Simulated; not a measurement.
Crystal: NiS.

```xyz
4
Lattice="3.4250 0.0000 0.0000 -1.7125 2.9661 0.0000 0.0000 0.0000 5.3400" Properties=species:S:1:pos:R:3 pbc="T T T"
Ni    0.0000    0.0000    2.6700
Ni    0.0000    0.0000    0.0000
S     1.7125    0.9887    4.0050
S     0.0000    1.9774    1.3350
```

| Quantity | Value |
| --- | --- |
| Program | unnamed code |
| Task | relaxation of cell and atoms |
| Functional | revPBE |
| Dispersion | D4 |
| Potentials or basis | built-in PAW |
| Cutoff | 420 eV (not typed: the program's choice for these potentials) |
| k mesh | 9 × 9 × 5 |
| Occupations | fermi-dirac, width 0.05 eV |
| Spin | collinear spin, ferromagnetic start |
| Starting moments | [1.0, 1.0, 0.0, 0.0] μB |

At the start: volume 13.56 Å³/atom.

Question: How do energy, volume and symmetry change on relaxing?

Answer: It ends after 5 steps and the volume is 12.86 Å³/atom (-5.1 %); space group P6_3/mmc (No. 194, to 0.05 Å); moment 0.00 μB per cell.

The path:
```
step  energy change (eV)  largest force (eV/Å)  volume (Å³)
   1              0.0000                0.0000        54.25
   2             -0.0579                0.0000        52.62
   3             -0.0706                0.0000        51.39
   4             -0.0706                0.0000        51.46
   5             -0.0695                0.0000        51.46
```

Final structure:
```cif
data_structure
_symmetry_space_group_name_H-M 'P 1'
_symmetry_Int_Tables_number 1
_cell_length_a 3.3788
_cell_length_b 3.3788
_cell_length_c 5.2048
_cell_angle_alpha 90.000
_cell_angle_beta 90.000
_cell_angle_gamma 120.000
_cell_volume 51.46
loop_
_atom_site_label
_atom_site_type_symbol
_atom_site_fract_x
_atom_site_fract_y
_atom_site_fract_z
_atom_site_occupancy
Ni1 Ni 0.00000 0.00000 0.50000 1
Ni2 Ni 0.00000 0.00000 0.00000 1
S1 S 0.66667 0.33333 0.75000 1
S2 S 0.33333 0.66667 0.25000 1
```

Caveat: the plane-wave basis is chosen anew once the cell has moved, so the energies of steps on either side of that aren't comparable; pairwise dispersion overbinds metals, which lowers pressure and volume; the PAW data sets come from PBE, with cores solved anew for the run's functional, which leaves a small shift of forces and pressure; the starting moments weren't kept.

The revPBE+D4 cell relaxation behind this (4 atoms in its input) needed 50 s (wall time) on 2 threads of Intel Xeon at 2.5 GHz (Skylake/Cascade Lake), with a peak memory of 0.44 GiB. Launch command: `dft run input.yaml --threads 2 --pin off --max-ram 5632MiB --backend cpu --events-out ev --progress --plain --runs-dir out`. The host was shared, and the program was a development build.
